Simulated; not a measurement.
# CdCl2 (R-3m): further runs

The runs below take CdCl2 through single point, equation of state, with LDA.

All numbers are computed with an electronic-structure code; they aren't measurements. Logs are shortened: lines on timing, memory, paths and dates and some standing lists are left out, and cuts for length are marked.

## Step 1: The crystal as given

The structure is trigonal, space group R-3m (No. 166). The conventional cell has a = 3.850 Å, b = 3.850 Å, c = 17.460 Å, α = 90.00°, β = 90.00°, γ = 120.00°. Cd (site symmetry -3m) has 6 Cl at 2.66 Å as nearest neighbours. Cl (site symmetry 3m) is surrounded by 3 Cd at 2.66 Å.

## Step 2: Single point, LDA, 23.41 Å³/atom (volume scaled by 0.94)

The input, input.yaml:

```yaml
crystal:
  lattice:
    - [1.8857032593, 1.0887112844, 5.7011911527]
    - [-1.8857032593, 1.0887112844, 5.7011911527]
    - [0.0, -2.1774225687, 5.7011911527]
  atoms:
    - { symbol: Cd, position: [0.0, 0.0, 0.0] }
    - { symbol: Cl, position: [0.75, 0.75, 0.75] }
    - { symbol: Cl, position: [0.25, 0.25, 0.25] }
kpoints:
  mp_grid: { grid: [8, 8, 8] }
scf:
  occupations: { method: fermi_dirac, width: 0.05 }
hamiltonian:
  xc: lda
  pseudopotentials: { kind: all_electron, lapw: { basis_error: 0.002 } }
output:
  forces: true
  stress: true
  eigenvalues: true
```

Potentials or basis: all-electron LAPW, scalar-relativistic.

Launch:

```
$ dft run input.yaml --threads 2 --pin off --max-ram 6144MiB --backend cpu --events-out ev --progress --plain --runs-dir out
```

What it wrote:

```text
Warning: RAYON_NUM_THREADS=2 ignored (pool sized by the plan → 2); use --threads N
LAPW: plane waves up to 7.637 Å⁻¹, error target 2.0e-3 eV per atom; small_component_spin mean_spin; Cl in spheres of 1.156 Å, 15 of its electrons in bands, Dirac shells []; Cd in spheres of 1.447 Å, 20 of its electrons in bands, Dirac shells [] (how accurate: hamiltonian.pseudopotentials.lapw.basis_error, Limitations)
Engine: dft, aarch64-unknown-linux-gnu
Pseudopotentials: kind: all_electron
Pseudopotential: Cd, LAPW, valence charge 20, lapw/all_electron/scalar/gaussian/Cd, Koelling and Harmon's equation, gaussian nucleus
Pseudopotential: Cl, LAPW, valence charge 15, lapw/all_electron/scalar/gaussian/Cl, Koelling and Harmon's equation, gaussian nucleus
Functional definition: SPW92
  exchange = slater_x
  correlation = pw_c
Crystal: 3 atoms, lattice volume = 70.227 Å³
Basis set: ecut = 222.1875636575686 eV, 535 PW (Γ), FFT grids on a1−a3, a2−a3, a3, exchange–correlation at level 2
Bands: 30, of which v1, the nominal top of the filled ones, is band 25 counted from 1 (24 counted from 0)
Symmetry: 12 space group operations
Space group: R-3m (ITA 166), of the structure as read, at distance tolerance 4.1e-5 Å
k-points: 65 of 512
Non-local potential: Cd, projectors of the file, none
Non-local potential: Cl, projectors of the file, none
Initial density: superposition of atomic densities (chi_scale 0.1, normalization cell, long waves kept (reshape's long-wave potential 0.26 eV rms))
Initial wavefunctions: plane waves of lowest kinetic energy (no species holds an atomic orbital)
Functional: x = slater, c = lda
iter 1 solved again at ethr=2.64e-3 eV; its pass at ethr=1.00e-1 eV (dr2=1.32e0 eV) is discarded
SCF iter   1: F=—  HF=-177148.154097 eV  |F-HF|=—  |Δ(HF+E_count)|=         —  Δρ=2.90e-2  dr2=1.32e0  ethr=2.64e-3  ⟨swp⟩=2.0  Hψ=13111  notcnv=0
preconditioner: auto → Resta (q_TF=auto, 2.578 Å⁻¹)  ε∞=4.0  [insulator: Δε(μ)=3.819 eV  Ē_g=12.996 eV  σ=0.050 eV  W_gap=1.00  n_scr=22 (ndim 8)  ℏωp=22.6 eV  f_vac=0.161  D(μ)=0.00/eV (n_scr^D=0)  ε∞_Penn≈4.0]
SCF iter   2: F=—  HF=-177147.650417 eV  |F-HF|=—  |Δ(HF+E_count)|=   5.04e-1  Δρ=1.23e-2  dr2=2.09e-1  ethr=2.64e-3  ⟨swp⟩=3.0  Hψ=6162  notcnv=0
SCF iter   3: F=—  HF=-177147.597323 eV  |F-HF|=—  |Δ(HF+E_count)|=   5.31e-2  Δρ=6.69e-3  dr2=6.37e-2  ethr=4.18e-4  ⟨swp⟩=2.1  Hψ=5978  notcnv=0
iter 4 solved again at ethr=4.58e-6 eV; its pass at ethr=1.27e-4 eV (dr2=2.29e-3 eV) is discarded
SCF iter   4: F=—  HF=-177147.582075 eV  |F-HF|=—  |Δ(HF+E_count)|=         —  Δρ=1.58e-3  dr2=2.29e-3  ethr=4.58e-6  ⟨swp⟩=2.0  Hψ=9947  notcnv=0
the basis was enlarged: its passes take 33.5 KiB over the memory plan, 2 of 2 planned eigensolver slots
SCF iter   5: F=—  HF=-177147.579500 eV  |F-HF|=—  |Δ(HF+E_count)|=   2.57e-3  Δρ=5.38e-4  dr2=2.18e-4  ethr=4.57e-6  ⟨swp⟩=2.0  Hψ=5655  notcnv=0
SCF iter   6: F=—  HF=-177147.579537 eV  |F-HF|=—  |Δ(HF+E_count)|=   3.73e-5  Δρ=1.34e-4  dr2=2.15e-5  ethr=4.36e-7  ⟨swp⟩=2.0  Hψ=5655  notcnv=0
SCF iter   7: F=—  HF=-177147.579538 eV  |F-HF|=—  |Δ(HF+E_count)|=   5.07e-7  Δρ=3.81e-5  dr2=2.18e-6  ethr=4.31e-8  ⟨swp⟩=2.0  Hψ=5655  notcnv=0
SCF iter   8: F=-177147.579538 eV  HF=-177147.579538 eV  |F-HF|=1.20e-8  |Δ(HF+E_count)|=   1.40e-7  Δρ=7.93e-6  dr2=7.02e-8  ethr=4.36e-9  ⟨swp⟩=2.7  Hψ=5713  notcnv=0
SCF 1 converged in 8 iterations: F = -177147.579538 eV  dr2 = 7.02e-8
the search or the solves at the SCF's close seem to have found levels that the self-consistency loop had missed (the run counts 1). By its estimate they hold under 1e-12 electrons; where the run keeps them, the occupations were computed again with them
SCF converged after 8 iterations
Free energy (F): -177147.579538 eV
Harris-Foulkes:  -177147.579538 eV  (|F-HF|=1.20e-8)
Internal energy: -177147.579538 eV  (E = F + TS)
E sigma→0 (E₀):  -177147.579538 eV
Fermi energy:    6.982501 eV
--- Per-component energies (eV) ---
  E_band       = -3614.279268
  E_kinetic    = 184447.508102
  E_xc         = -5533.703785
  E_electrostatic = -356061.383855  (all electrons and nuclei)
  E_smearing   = -0.000000  (= −TS)
  E_closure    = 0.000000  (closes the sum)
  E_atoms      = -177138.322394  (free atoms, spherical and without spin; not in F)
  Σ components = -177147.579538   (vs F -177147.579538, Δ=0.00e0)
  Basis errors (estimates in eV, not in F): energy 8.1e-4 per atom: plane waves 7.8e-4 (4.7e-4 summed), levels above the bands 2.3e-72, relativity 1.9e-9, radial functions 3.1e-5, core shells 1.6e-7; eigenvalues (radial functions only) 2.1e-5; not estimated: angular momenta, meshes, grids; target (lapw.basis_error) 2.0e-3; muffin-tin radii Cl 1.156 Å, Cd 1.447 Å
--- Forces (eV/Å), atoms counted from 1 ---
  atom   1  Cd    -0.00000000     0.00000000     0.00000000
  atom   2  Cl     0.00000000    -0.00000000    -0.07185885
  atom   3  Cl    -0.00000000     0.00000000     0.07185885
  max |Σ_I F_I| component: 2.14e-31 eV/Å
--- Stress (GPa, compression-positive) ---
       -0.468591       0.000000       0.000000
        0.000000      -0.468591      -0.000000
        0.000000      -0.000000      -0.544555
  P = ⅓ Tr σ = -0.4939 GPa (-4.939 kbar)
--- Band table (eV; the first three rows and the last of 65) ---
  k-point 0: bands = ["-238.1175", "-238.1175", "-178.0098", "-178.0098", "-178.0098", "-178.0098", "-177.9857", "-177.9857", "-94.7544", "-55.9294", "-55.9294", "-55.9280", "-8.8020", "-7.9144", "-1.4953", "-1.4953", "-1.3350", "-0.9900", "-0.9900", "1.8669", "4.4866", "4.4866", "4.9579", "5.0013", "5.0013", "8.5429", "11.0159", "14.0329", "14.0329", "16.3065"]
  k-point 1: bands = ["-238.1175", "-238.1175", "-178.0098", "-178.0098", "-178.0098", "-178.0098", "-177.9857", "-177.9857", "-94.7544", "-55.9297", "-55.9295", "-55.9280", "-8.7187", "-7.9229", "-1.4602", "-1.4406", "-1.2760", "-1.0088", "-0.9934", "1.9017", "3.9680", "4.3740", "4.5173", "4.9521", "5.0279", "9.1387", "11.5700", "13.3392", "14.3102", "16.0987"]
  k-point 2: bands = ["-238.1175", "-238.1175", "-178.0098", "-178.0098", "-178.0098", "-178.0098", "-177.9857", "-177.9857", "-94.7544", "-55.9304", "-55.9297", "-55.9279", "-8.5044", "-7.9451", "-1.3965", "-1.3406", "-1.1088", "-1.0493", "-0.9714", "1.9470", "3.1585", "3.7176", "4.0667", "4.8793", "4.8990", "10.0415", "12.1987", "13.3224", "14.8632", "15.3173"]
  k-point 64: bands = ["-238.1175", "-238.1175", "-178.0098", "-178.0098", "-178.0098", "-178.0098", "-177.9857", "-177.9857", "-94.7544", "-55.9294", "-55.9294", "-55.9280", "-8.5829", "-8.1908", "-1.4901", "-1.4901", "-1.2412", "-0.9894", "-0.9894", "2.5595", "3.5786", "4.3268", "4.3268", "5.1487", "5.1487", "9.8445", "11.1593", "14.4065", "14.4065", "15.8864"]
```

Wall time 11 s (2 threads of Arm Neoverse V2, shared host); peak memory 0.43 GiB.

What came out:

```
Free energy            : -177147.5795 eV
Pressure               : -0.5 GPa
Largest force          : 0.072 eV/Å
Band gap on the k mesh : 3.31 eV, indirect (least direct gap 3.54 eV)
```

Caveat: the cell's inner coordinates are idealised or old, which leaves forces on the atoms.

## Step 3: Single point, LDA, 23.91 Å³/atom (volume scaled by 0.96)

input.yaml: that of step 2 with these lines changed.

```diff
@@ -2,5 +2,5 @@
   lattice:
-    - [1.8857032593, 1.0887112844, 5.7011911527]
-    - [-1.8857032593, 1.0887112844, 5.7011911527]
-    - [0.0, -2.1774225687, 5.7011911527]
+    - [1.8989832972, 1.0963785179, 5.741341709]
+    - [-1.8989832972, 1.0963785179, 5.741341709]
+    - [0.0, -2.1927570357, 5.741341709]
   atoms:
```

Potentials or basis: all-electron LAPW, scalar-relativistic.

Launch:

```
$ dft run input.yaml --threads 2 --pin off --max-ram 6144MiB --backend cpu --events-out ev --progress --plain --runs-dir out
```

It took 11 s on 2 threads of Arm Neoverse V2, shared host; peak memory 0.43 GiB.

It converged, with:

| Quantity | Value |
| --- | --- |
| Free energy | -177147.5694 eV |
| Pressure | -1.7 GPa |
| Largest force | 0.213 eV/Å |
| Band gap on the k mesh | 3.23 eV, indirect (least direct gap 3.46 eV) |

Caveat: the cell's inner coordinates are idealised or old, which leaves forces on the atoms.

## Step 4: Single point, LDA, 24.41 Å³/atom (volume scaled by 0.98)

input.yaml: that of step 3 with these lines changed.

```diff
@@ -2,5 +2,5 @@
   lattice:
-    - [1.8989832972, 1.0963785179, 5.741341709]
-    - [-1.8989832972, 1.0963785179, 5.741341709]
-    - [0.0, -2.1927570357, 5.741341709]
+    - [1.9120801476, 1.103939988, 5.7809384204]
+    - [-1.9120801476, 1.103939988, 5.7809384204]
+    - [0.0, -2.2078799759, 5.7809384204]
   atoms:
```

Launch:

```
$ dft run input.yaml --threads 2 --pin off --max-ram 6144MiB --backend cpu --events-out ev --progress --plain --runs-dir out
```

Wall time 11 s (2 threads of Arm Neoverse V2, shared host); peak memory 0.43 GiB.

Results (log left out):

| Quantity | Value |
| --- | --- |
| Free energy | -177147.5490 eV |
| Pressure | -2.7 GPa |
| Largest force | 0.342 eV/Å |
| Band gap on the k mesh | 3.15 eV, indirect (least direct gap 3.38 eV) |

Caveat: the cell's inner coordinates are idealised or old, which leaves forces on the atoms.

## Step 5: Single point, LDA, 24.90 Å³/atom

input.yaml: that of step 4 with these lines changed.

```diff
@@ -2,5 +2,5 @@
   lattice:
-    - [1.9120801476, 1.103939988, 5.7809384204]
-    - [-1.9120801476, 1.103939988, 5.7809384204]
-    - [0.0, -2.2078799759, 5.7809384204]
+    - [1.925, 1.1113992682, 5.82]
+    - [-1.925, 1.1113992682, 5.82]
+    - [0.0, -2.2227985364, 5.82]
   atoms:
```

Launch:

```
$ dft run input.yaml --threads 2 --pin off --max-ram 6144MiB --backend cpu --events-out ev --progress --plain --runs-dir out
```

Run time: 12 s. Hardware: 2 threads of Arm Neoverse V2, shared host; peak memory 0.43 GiB.

The run converged. Its results:

```yaml
Free_energy: -177147.5196 eV
Pressure: -3.6 GPa
Largest_force: 0.460 eV/Å
Band_gap_on_the_k_mesh: 3.08 eV, indirect (least direct gap 3.29 eV)
```

Caveat: the cell's inner coordinates are idealised or old, which leaves forces on the atoms.

## Step 6: Single point, LDA, 25.40 Å³/atom (volume scaled by 1.02)

input.yaml: that of step 5 with these lines changed.

```diff
@@ -2,5 +2,5 @@
   lattice:
-    - [1.925, 1.1113992682, 5.82]
-    - [-1.925, 1.1113992682, 5.82]
-    - [0.0, -2.2227985364, 5.82]
+    - [1.9377487159, 1.1187597428, 5.8585441696]
+    - [-1.9377487159, 1.1187597428, 5.8585441696]
+    - [0.0, -2.2375194855, 5.8585441696]
   atoms:
```

Potentials or basis: all-electron LAPW, scalar-relativistic.

Launch:

```
$ dft run input.yaml --threads 2 --pin off --max-ram 6144MiB --backend cpu --events-out ev --progress --plain --runs-dir out
```

It took 12 s on 2 threads of Arm Neoverse V2, shared host; peak memory 0.43 GiB.

The run converged. Its results:

```
Free energy            : -177147.4823 eV
Pressure               : -4.4 GPa
Largest force          : 0.568 eV/Å
Band gap on the k mesh : 3.01 eV, indirect (least direct gap 3.20 eV)
```

Caveat: the cell's inner coordinates are idealised or old, which leaves forces on the atoms.

## Step 7: Single point, LDA, 25.90 Å³/atom (volume scaled by 1.04)

input.yaml: that of step 6 with these lines changed.

```diff
@@ -2,5 +2,5 @@
   lattice:
-    - [1.9377487159, 1.1187597428, 5.8585441696]
-    - [-1.9377487159, 1.1187597428, 5.8585441696]
-    - [0.0, -2.2375194855, 5.8585441696]
+    - [1.9503318524, 1.12602462, 5.8965877302]
+    - [-1.9503318524, 1.12602462, 5.8965877302]
+    - [0.0, -2.25204924, 5.8965877302]
   atoms:
```

Launch:

```
$ dft run input.yaml --threads 2 --pin off --max-ram 6144MiB --backend cpu --events-out ev --progress --plain --runs-dir out
```

Wall time 12 s (2 threads of Arm Neoverse V2, shared host); peak memory 0.43 GiB.

Results (log left out):

| Item | Value |
| --- | --- |
| Free energy | -177147.4379 eV |
| Pressure | -5.1 GPa |
| Largest force | 0.667 eV/Å |
| Band gap on the k mesh | 2.94 eV, indirect (least direct gap 3.12 eV) |

Caveat: the cell's inner coordinates are idealised or old, which leaves forces on the atoms.

## Step 8: Single point, LDA, 26.40 Å³/atom (volume scaled by 1.06)

input.yaml: that of step 7 with these lines changed.

```diff
@@ -2,5 +2,5 @@
   lattice:
-    - [1.9503318524, 1.12602462, 5.8965877302]
-    - [-1.9503318524, 1.12602462, 5.8965877302]
-    - [0.0, -2.25204924, 5.8965877302]
+    - [1.9627546832, 1.1331969447, 5.9341466265]
+    - [-1.9627546832, 1.1331969447, 5.9341466265]
+    - [0.0, -2.2663938894, 5.9341466265]
   atoms:
```

Launch:

```
$ dft run input.yaml --threads 2 --pin off --max-ram 6144MiB --backend cpu --events-out ev --progress --plain --runs-dir out
```

It took 12 s on 2 threads of Arm Neoverse V2, shared host; peak memory 0.43 GiB.

The run converged. Its results:

```
Free energy            : -177147.3874 eV
Pressure               : -5.7 GPa
Largest force          : 0.757 eV/Å
Band gap on the k mesh : 2.88 eV, indirect (least direct gap 3.04 eV)
```

Caveat: the cell's inner coordinates are idealised or old, which leaves forces on the atoms.

## Step 9: Equation of state, LDA

Potentials or basis: all-electron LAPW, scalar-relativistic.

No new run: the results of the series are fitted here.

What came out:

```
Equilibrium volume                        : 23.22 Å³/atom (rough: see the caveat)
Bulk modulus at fixed shape and positions : 61 GPa (rough)
```

Energy against volume, from the lowest point:
| volume (Å³/atom) | energy (meV/atom) |
| --- | --- |
| 23.409 | 0.00 |
| 23.907 | 3.38 |
| 24.405 | 10.18 |
| 24.903 | 19.98 |
| 25.401 | 32.42 |
| 25.899 | 47.20 |
| 26.397 | 64.04 |

Caveat: the minimum lies near or beyond the end of the volumes run; the cell was scaled at fixed shape and fractional positions, which overstates the stiffness of a crystal with free parameters, most of all of layers and chains; the cell's inner coordinates are idealised or old, which leaves forces on the atoms.
